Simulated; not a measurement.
**O in place of Se: PbSe and PbO**

Theory: DFT PBE, scalar-relativistic, plane waves, PAW. All cells share a 420 eV cutoff and Γ-centred k meshes spaced at most about 0.3 Å⁻¹ (2π included). No spin polarisation.

Energies over the elements count from the elements' standard structures at the same level (O₂ as a molecule), with no fitted energy shifts.

PbSe in the zinc blende type (F-43m (No. 216); invented) has a = 6.901 Å, 41.08 Å³/atom, shortest distance 2.99 Å (Pb–Se), formation energy -0.385 eV/atom, a gap of 0.67 eV on its mesh:

Space group F-43m (No. 216). a = 6.901 Å, b = 6.901 Å, c = 6.901 Å, α = 90.00°, β = 90.00°, γ = 90.00°
```
atom  site  symmetry       x       y       z
  Pb    4a      -43m  0.0000  0.0000  0.0000
  Se    4d      -43m  0.2500  0.2500  0.7500
```

Q: The element O takes the place of Se, and the cell is relaxed in the same type. What changes?

A: PbO (invented) has a = 5.664 Å, 22.72 Å³/atom, shortest distance 2.45 Å (Pb–O), formation energy -0.891 eV/atom, a gap of 0.52 eV on its mesh. The volume per atom changes by -44.7 % and the formation energy by -0.506 eV/atom (from unrounded values). The gap narrows by 0.15 eV. The covalent radius goes from 1.20 Å (Se) to 0.66 Å (O), a change of -0.54 Å, and the nearest contact of that site goes from 2.99 Å (Se–Pb) to 2.45 Å (O–Pb); the electronegativity goes from 2.55 to 3.44. The lowest form of PbSe computed here is another, rock salt type, Fm-3m (COD), 180 meV/atom lower. The lowest form of PbO computed here is another, litharge type, P4/nmm (COD), 206 meV/atom lower. That form is held by weak contacts, which a level without dispersion describes poorly.

```
Pb O
1.0
     0.00000    2.83208    2.83208
     2.83208    0.00000    2.83208
     2.83208    2.83208    0.00000
Pb O
1 1
Direct
  0.00000 0.00000 0.00000
  0.75000 0.75000 0.75000
```

Spin–orbit coupling, which can matter for Pb, is left out. Kohn–Sham gaps at this level usually fall short of measured ones. The missing spin–orbit coupling can work the other way here. The reference form of Se is held partly by dispersion forces, which this level lacks. Imaginary modes, an unstable elastic tensor or a fall on shaking show saddle points in PbSe (zinc blende type, F-43m). A cell with a lower form of its own composition isn't stable at this level. Some candidate types were left out of the draw beforehand, so a known form may be missing.
